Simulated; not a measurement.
**AlRu: changes ranked by their effect on the pressure**

```
CELL_PARAMETERS angstrom
2.99160 0.00000 0.00000
0.00000 2.99160 0.00000
0.00000 0.00000 2.99160
ATOMIC_POSITIONS crystal
Al 0.00000 0.00000 0.00000
Ru 0.50000 0.50000 0.50000
```

Atom numbers follow the list: Al1, Ru2.

The cell is COD entry 1527371, as deposited and not checked against the literature; nothing was relaxed.

Spin polarisation is left out, and whether a magnetic state lies lower isn't shown here.

Level of theory: DFT, PBE, all-electron LAPW, scalar-relativistic.

Sampling and basis: a Γ-centred 12×12×12 k mesh, Fermi–Dirac smearing of 0.05 eV, basis error target 1 meV/atom, no spin polarisation.

In this reference run the pressure is 2.4 GPa (positive in compression). Each change below is made alone, on the same k mesh, with fractional coordinates held unless an atom is moved; x, y and z are the Cartesian axes.

Question: Order the changes by the shift of the pressure, most negative first.
A. functional lda
B. functional r2scan
C. no relativity
D. spin-orbit coupling on
E. functional pbesol
F. volume scaled by 0.98

Answer: A (-10.7 GPa), E (-5.9 GPa), B (-4.4 GPa), D (+0.1 GPa), C (+3.6 GPa), F (+4.5 GPa).

Timing: 7 timed runs behind this (inputs of 2 atoms) needed 9.6 to 82 s of wall time each (median 11 s), on one thread (processor not recorded). Launch command of the longest: `dft run input.yaml --threads 1 --pin off --max-ram 2048MiB --backend cpu --events-out ev --progress --plain --runs-dir out`. The program was a development build.
